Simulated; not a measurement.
# From band curvature to drive current

Plane-wave DFT, PBE, scalar-relativistic PAW potentials, cutoff 420 eV, no spin-orbit coupling; no spin polarisation. Relaxed crystals whose conduction band edge is a single valley at Γ; masses by central differences along the Cartesian axes of the standard setting.

| crystal | gap (eV) | gap kind | m_x | m_y | m_z (mₑ) |
| --- | --- | --- | --- | --- | --- |
| ZnSe (F-43m) | 1.15 | direct | 0.0906 | 0.0906 | 0.0906 |
| In₂S₃ (R-3c) | 0.25 | indirect | 0.06 | 0.06 | 0.0617 |
| TiO₂ (P4_2/mnm) | 1.86 | direct | 1.16 | 1.16 | 0.577 |
| InP (F-43m) | 0.44 | direct | 0.039 | 0.039 | 0.039 |
| GaN (P6_3mc) | 1.71 | direct | 0.16 | 0.16 | 0.144 |
| InGaO₃ (P6_3/mmc) | 1.34 | indirect | 0.19 | 0.19 | 0.16 |

Take a film 3 nm thick, normal along z, current along x, at 300 K. Work out the injection velocity, the density-of-states capacitance and the confinement shift.

For a non-degenerate gas v_T = √(2k_BT/πm_x) = 5.38×10⁶ cm/s ÷ √(m_x/mₑ); one valley with both spins has C_Q = e²√(m_x m_y)/πħ² = 66.9 μF/cm² × √(m_x m_y)/mₑ; hard walls lift the first subband by ħ²π²/(2m_z t²) = 376 meV nm² ÷ (t² m_z/mₑ).
```tsv
crystal	v_T (10⁷ cm/s)	C_Q (μF/cm²)	shift (meV)
ZnSe (F-43m)	1.79	6.1	461
In₂S₃ (R-3c)	2.20	4.0	677
TiO₂ (P4_2/mnm)	0.50	77.6	72
InP (F-43m)	2.72	2.6	1071
GaN (P6_3mc)	1.34	10.7	290
InGaO₃ (P6_3/mmc)	1.23	12.7	261
```

With a gate oxide of 1 nm equivalent thickness (3.45 μF/cm²), which gives the most current per gate overdrive in the ballistic limit?

The gate capacitance is the series value C_G = 1/(1/C_ox + 1/C_Q), and the current goes as C_G v_T: In₂S₃ (R-3c) 1.00, InP (F-43m) 0.99, ZnSe (F-43m) 0.96, GaN (P6_3mc) 0.86, InGaO₃ (P6_3/mmc) 0.82, TiO₂ (P4_2/mnm) 0.40 (relative). For an isotropic mass C_G v_T peaks where C_Q = C_ox, at about 0.05 mₑ. This measure doesn't part those within 10 % of the top value: In₂S₃ (R-3c), InP (F-43m), ZnSe (F-43m). C_Q is the degenerate value and v_T the non-degenerate one; at high drain bias only forward-going states fill, which halves C_Q, while degeneracy raises the velocity, so values within about 10 % of each other aren't ranked. Scattering and the charge centroid are left out, and so are side valleys, which confinement lifts less and can make the lowest. In oxides whose conduction band is of d states, electrons tend to self-trap as polarons, and the band mass says little. Where the shift is over a third of the gap (ZnSe (F-43m), In₂S₃ (R-3c), InP (F-43m)) the band isn't parabolic that far up, so the true shift is smaller and the mass larger. Semilocal functionals give gaps too small and so, as a rule, masses too light.

Cost: about 11 core-minutes for the runs cited, on Arm Neoverse V1, Arm Neoverse V2, AMD EPYC 9R45 (Zen 5) (shared hosts).